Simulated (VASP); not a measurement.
Runs of VASP 6.6.1 on BaP2Ru2. Symmetry: I4/mmm, No. 139, tetragonal system. The conventional cell has a = 4.037 Å, b = 4.037 Å, c = 12.309 Å, α = 90.00°, β = 90.00°, γ = 90.00°. Ba (site symmetry 4/mmm) has 8 P at 3.46 Å and 8 Ru at 3.68 Å as nearest neighbours. P (site symmetry 4mm) has 4 Ru at 2.31 Å as nearest neighbours. Around Ru (site symmetry -4m2) lie 4 P at 2.31 Å. The cell comes from a database or a generator and needn't be the stable form of this composition.

```csv
level,k mesh,smearing,gap on the mesh (eV),pressure (GPa),largest force (eV/Å)
BLYP,2 × 2 × 2,gaussian 0.1 eV,none,7.0,(a)
PBE,"2 × 2 × 2, shifted",methfessel-paxton 0.28 eV,0.85,3.6,1.14
PBE,6 × 6 × 6,gaussian 0.1 eV,none,1.9,0.35
PBE+D3(BJ),2 × 2 × 2,fermi-dirac 0.272114 eV,none,(b),0.54
```

Alike in all rows: task single point; potentials or basis VASP PAW PBE potentials, release 64 (Ba_sv, P, Ru_pv); no spin polarisation; cell as given; cutoff (eV) 520; the mesh is coarse, so values aren't converged.

Problem. Fill in the values left out.

Solution. (a) 0.89; (b) -3.0.

Caveats: all runs use coarse meshes; the PAW data sets were made with another functional, which shifts forces and pressure a little (some runs); spin-orbit coupling is left out, which moves the levels of the heavy elements (some runs); forces of over 1 eV/Å show positions far from the minimum, so gaps and moduli don't describe the material at rest (some runs); pairwise dispersion overbinds metals, which lowers pressure and volume (some runs).

A k mesh can miss the band edges, and the runs leave out spin-orbit coupling on Ba, Ru.

A gap of «none» marks a metal or a gap under the smearing width.

Wall time of the runs with 5 atoms in the input: PBE+D3(BJ) single point, 36 s; BLYP single point, 72 s; PBE single point (2 runs), 90 s to 4.9 min each. They ran on one MPI rank of Intel Xeon Platinum 8259CL (Skylake/Cascade Lake). Launch command: `mpirun -np 1 vasp_std > vasp.out`. The times give a sense of scale, and aren't a controlled comparison. The hosts were shared with other jobs, which can slow a run.
